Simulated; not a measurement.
# ScCuO2: settings compared

input.yaml:

```yaml
crystal:
  lattice:
    - [3.20643584, 0.0, 0.0]
    - [-1.60321792, 2.77685381, 0.0]
    - [0.0, 0.0, 11.32943972]
  atoms:
    - { symbol: Cu, position: [0.3333, 0.6667, 0.25] }
    - { symbol: Cu, position: [0.6666, 0.3333, 0.75] }
    - { symbol: Sc, position: [0.0, 0.0, 0.0] }
    - { symbol: Sc, position: [0.0, 0.0, 0.5] }
    - { symbol: O, position: [0.3333, 0.6667, 0.08976] }
    - { symbol: O, position: [0.6666, 0.3333, 0.58976] }
    - { symbol: O, position: [0.3333, 0.6667, 0.41024] }
    - { symbol: O, position: [0.6667, 0.3334, 0.91024] }
kpoints:
  mp_grid: { grid: [6, 6, 2], shift: [0, 0, 0] }
magnetization:
  spin_polarized: true
scf:
  occupations: { method: cold, width: 0.1851 }
hamiltonian:
  pseudopotentials: { kind: paw }
  xc: r2scan
basis:
  ecutwfc: 500
output:
  forces: true
  stress: true
  eigenvalues: true
  write_density: true
  write_potential: true
  elf: true
  volumetric_format: npy
```

The command:

```bash
dft run input.yaml --threads 1 --pin off --max-ram 2560MiB --backend cpu --events-out ev --progress --plain --runs-dir out
```

Origin of the cell: a database entry, scaled a little.

Output of this run (shortened):

```
band count auto-derived: 52 (N_el = 84.0; filled up to band 42; 51 by the electrons, moments and atoms)
Pseudopotentials: kind: paw
Pseudopotential: Cu, paw, valence charge 19, recommended cutoff 500 eV (meta_gga), Cu.paw
Pseudopotential: Sc, paw, valence charge 11, recommended cutoff 500 eV (meta_gga), Sc.paw
Pseudopotential: O, paw, valence charge 6, recommended cutoff 500 eV (meta_gga), O.paw
Functional definition: r2SCAN
  exchange = r2scan_x(k0 = k0, k1 = k1, a1 = a1)
  correlation = r2scan_c
Crystal: 8 atoms, lattice volume = 100.875 Å³
Basis set: ecut = 500 eV, 2543 PW (Γ), exchange–correlation on 96×96×360 points (64 copies of the dense FFT grid, shifted against one another)
Bands: 52, of which v1, the nominal top of the filled ones, is band 42 counted from 1 (41 counted from 0)
[… 13 lines left out …]
Initial density: superposition of atomic densities (chi_scale 0.1, normalization cell, long waves kept (reshape's long-wave potential 0.14 eV rms))
Functional: x = r2scan, c = r2scan; τ floored in thin density (d = 2e-4 eV/Å³)
SCF iter   1: F=—  HF=-19827.721160 eV  Δρ=2.91e-2  dr2=2.41e0  dr2_τ=8.69e-2  dr2_m=0.00e0  M=0.000 μB ∫|m|=0.000 μB
SCF iter   2: F=—  HF=-19826.278393 eV  S|Δr|=    0.00e0  Δρ=4.45e-2  dr2=2.90e0  dr2_τ=2.07e-2  dr2_m=3.74e-1  M=1.187 μB ∫|m|=1.187 μB
SCF iter   3: F=—  HF=-19827.800108 eV  Δρ=2.88e-2  dr2=9.19e-1  dr2_τ=1.73e-2  dr2_m=2.68e-1  M=0.000 μB ∫|m|=0.172 μB  defer=1
SCF iter   4: F=—  HF=-19828.054427 eV  S|Δr|=    0.00e0  Δρ=1.96e-2  dr2=5.04e-1  dr2_τ=7.87e-3  dr2_m=1.52e-1  M=0.000 μB ∫|m|=0.129 μB  defer=17
SCF iter   5: F=—  HF=-19828.566200 eV  S|Δr|=    0.00e0  Δρ=2.35e-2  dr2=1.12e0  dr2_τ=1.88e-3  dr2_m=2.34e-3  M=-0.000 μB ∫|m|=0.048 μB  defer=31
[… 3 lines left out …]
SCF iter   9: F=—  HF=-19828.360012 eV  S|Δr|=    0.00e0  Δρ=3.84e-4  dr2=5.58e-4  dr2_τ=4.98e-6  dr2_m=0.00e0  M=0.000 μB ∫|m|=0.000 μB  defer=25
SCF iter  10: F=—  HF=-19828.360187 eV  S|Δr|=    0.00e0  Δρ=2.46e-4  dr2=2.27e-4  dr2_τ=4.85e-6  dr2_m=0.00e0  M=0.000 μB ∫|m|=0.000 μB  defer=25
SCF iter  11: F=—  HF=-19828.360153 eV  S|Δr|=    0.00e0  Δρ=4.66e-5  dr2=5.09e-6  dr2_τ=2.53e-8  dr2_m=0.00e0  M=0.000 μB ∫|m|=0.000 μB  defer=25
SCF iter  12: F=—  HF=-19828.360156 eV  S|Δr|=    0.00e0  Δρ=3.28e-5  dr2=2.70e-6  dr2_τ=1.14e-8  dr2_m=0.00e0  M=0.000 μB ∫|m|=0.000 μB  defer=25
SCF iter  13: F=-19828.360156 eV  HF=-19828.360156 eV  S|Δr|=    0.00e0  Δρ=3.74e-6  dr2=5.09e-8  dr2_τ=6.04e-10  dr2_m=0.00e0  M=0.000 μB ∫|m|=0.000 μB
SCF 1 converged in 13 iterations: F = -19828.360156 eV  dr2 = 5.09e-8
this state was not tested for a lower state beside it, because cold or Methfessel-Paxton smearing, or corrected tetrahedra, fill the levels in a way that the test cannot read (fill_not_monotonic; see scf.lower_state_search)
SCF converged after 13 iterations
Magnetization: 0.0000 μB (42.0000 up, 42.0000 down)
Absolute magnetization: 0.0000 μB (∫|ρ↑−ρ↓|)
Spin contamination: 0.0000 ħ² per cell (⟨S²⟩ above its minimum at these occupations)
Per-site moments (μB) at R_I (Å): [(0.0, 0.748865), (0.0, 0.748865), (0.0, 0.871199), (0.0, 0.871199), (0.0, 0.748865), (0.0, 0.748865), (0.0, 0.748865), (0.0, 0.748865)]
Free energy (F): -19828.360156 eV
Harris-Foulkes:  -19828.360156 eV  (|F-HF|=5.84e-9)
Internal energy: -19828.360156 eV  (E = F + TS)
E sigma→0 (E₀):  -19828.360156 eV
Fermi energy:    10.944533 eV
--- Per-component energies (eV) ---
  E_band       = -1337.623259
  E_kinetic    = 1833.892095
  E_local      = -13179.954215  (includes V_loc(G=0)·N_el)
  E_nonlocal   = 1145.763338
  E_hartree    = 5570.031411
  E_xc         = -664.173205
  E_vxc        = -958.342106  (∫ρ·V_xc dr)
  E_paw        = -5929.726157  (= ΣΔE_a)
  E_vpaw       = -1382.520000  (= ΣTr[D̂ρ^β])
  E_aug_tail   = 0.004150  (compensation charges beyond the density's cutoff)
  E_vtau       = 63.475839  (kinetic-family band-sum trace: ∫τ·v_τ [+ j·A + Jᵃ·Aᵃ] dr)
  E_ewald      = -8602.990609
  E_core_change = -1.206963  (= ΣΔE_core)
[… 7 lines left out …]
  atom   4  Sc    -0.001255     0.000003    -0.000018
  atom   5  O      0.001012    -0.000157    -0.046850
  atom   6  O      0.000550     0.000696    -0.046881
  atom   7  O      0.000615    -0.000845     0.046851
  atom   8  O     -0.000518    -0.001154     0.046879
  max |Σ_I F_I| component: 4.24e-7 eV/Å
--- Stress (GPa, compression-positive) ---
        1.044824      -0.000787       0.002306
       -0.000787       1.044084       0.003995
        0.002306       0.003995       1.565649
  P = ⅓ Tr σ = 1.2182 GPa (12.182 kbar)
```

The same input was run again with these changes:

1. `scf.occupations.width` 0.1851 → default; `scf.occupations.method` cold → tetrahedron; `magnetization` { spin_polarized: true } → { spin_polarized: true } (starts: random); typed moments: Cu1 1, Cu2 -2, Sc3 4, Sc4 0.5, O5 -4, O6 -2, O7 4, O8 -1
2. `scf.convergence.dr2_threshold` default → 1.0e-08; `hamiltonian.hubbard` default → { sites: [{ species: Cu, l: d, u_eff: 6.0 }], double_counting: fll }
3. `basis.xc_grid` default → 1
4. `kpoints.mp_grid.grid` [6, 6, 2] → [8, 8, 2]

```
 run        end  SCF iterations  P (GPa)  max force component (eV/Å)  moment (μB)  ΔE(σ→0) (meV/atom)
base  converged              13     1.22                       0.047         0.00                   0
   1  converged              23     1.22                       0.047         0.00                0.00
   2  converged              13     2.88                       0.549         0.00                   –
   3  converged              13     1.22                       0.024         0.00                0.20
   4  converged              15     1.22                       0.047         0.00               -0.04
```

Energies are compared only where functional, datasets, charge and starting cell are the same.

Caveats of the base run: spin is on but no moment was typed; wide smearing.

Run 1: a starting moment was lost; forces and stress under tetrahedra may miss the slope of the energy.

The base run ran for 45 s on 1 thread of Intel(R) Xeon(R) 6975P-C (Granite Rapids), with other jobs on the host, peak memory 0.78 GiB, from the program's own first density.
